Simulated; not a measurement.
From CsCdBr$_{3}$ to CsCdCl3

```
CELL_PARAMETERS angstrom
3.84461 6.65905 0.00000
-3.84461 6.65905 0.00000
0.00000 0.00000 6.70807
ATOMIC_POSITIONS crystal
Cs 0.33330 0.33340 0.63360
Cs 0.66660 0.66670 0.13360
Cd 0.00000 0.00000 0.37840
Cd 0.00000 0.00000 0.87840
Br 0.33195 0.83403 0.63210
Br 0.16597 0.16598 0.13210
Br 0.83403 0.33195 0.63210
Br 0.66805 0.16597 0.13210
Br 0.83403 0.83403 0.63210
Br 0.16598 0.66805 0.13210
```

Computed with plane-wave PAW DFT: r2SCAN, 500 eV cutoff, 4×4×4 Γ-centred mesh, fermi-dirac occupations of width 0.100 eV. Spin: none. Single points at fixed atoms.

Now every Br is replaced by Cl on the same fractional sites, and the cell goes from 34.35 to 32.52 Å³ an atom (a = 7.550 Å, b = 7.550 Å, c = 6.587 Å, α = 90.00°, β = 90.00°, γ = 60.00°; 4×4×4 Γ-centred mesh, gaussian occupations of width 0.042 eV).

Problem. Give the results for both cells and read them.

Solution. The runs give:

| quantity | CsCdBr$_{3}$ | CsCdCl3 |
| --- | --- | --- |
| gap on the mesh (eV) | 3.62 | 4.01 |
| pressure (GPa) | 0.6 | -2.3 |
| formation energy (eV/atom) | -1.499 | -1.772 |

Mean Bader charges in e: Br -0.65 becomes Cl -0.70; Cs +0.88 → +0.90, Cd +1.07 → +1.19. Cl is more electronegative than Br (Pauling 3.16 against 2.96); its site moves by -0.05 e an atom, and Cd by +0.12. The gap on the mesh goes from 3.62 to 4.01 eV. At these unrelaxed cells the formation energy of CsCdCl3 is the lower, by 0.27 eV an atom.

Origins: CsCdBr3, a database entry at a slightly scaled volume; CsCdCl3, a known structure type with other elements put in, at an estimated volume. An invented cell need not be a known compound.

Caveats: atoms and cells are not relaxed; pressure is positive in compression; a dash marks a value that doesn't apply or isn't given.

Of two timed runs behind this (inputs of 10 atoms), the shorter took 2 min of wall time and the longer 5 min, on one thread (processor not recorded). The program was a development build.
